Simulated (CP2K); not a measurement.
TlF:

```
Tl F
1.0
     4.07416    0.00000    0.00000
     0.52241    4.04053    0.00000
    -2.29829   -2.02027    2.68983
Tl F
1 1
Cartesian
  0.0000 0.0000 0.0000
  2.2983 2.0203 0.0000
```

Base run:

```yaml
Program: CP2K 2026.2
Functional: r2SCAN
Potentials_or_basis: POTENTIAL_UZH Tl GTH-PBE-q13, F GTH-PBE-q7; TZVP-MOLOPT-PBE-GTH basis
Density_cutoff: 14966 eV
k_mesh: 10 × 10 × 10
Occupations: fermi-dirac, width 0.05 eV
Spin: no spin polarisation
```

Its results: band gap on the k mesh 2.41 eV, direct; pressure 0.2 GPa.

Task: After a change of settings the same cell gave: band gap on the k mesh 1.75 eV, direct; pressure -2.4 GPa. Which change was it?
A. functional from r2SCAN to PBE
B. functional from r2SCAN to LDA
C. functional from r2SCAN to PBEsol
D. functional from r2SCAN to optB88-vdW

Result: B.

r2SCAN gives the wider gap, since meta-GGAs in the generalised Kohn-Sham scheme recover part of the derivative discontinuity.

Caveats: the potentials were made for another functional, which shifts forces and pressure; spin-orbit coupling is left out, which as a rule narrows the gap of such compounds by several tenths of an eV; the basis of atomic orbitals isn't converged, which shifts pressures, moduli and gaps.

Cost: 7 timed runs behind this (inputs of 2 atoms) needed 84 s to 2.9 min of wall time each (median 87 s), on one thread of Arm Neoverse V1. Of these: LDA single point, 84 s; PBE single point, 86 s; PBEsol single point, 87 s; optB88-vdW single point, 91 s; r2SCAN single point, 2.9 min. This isn't a like-for-like benchmark. The hosts were shared with other jobs, which can slow a run.
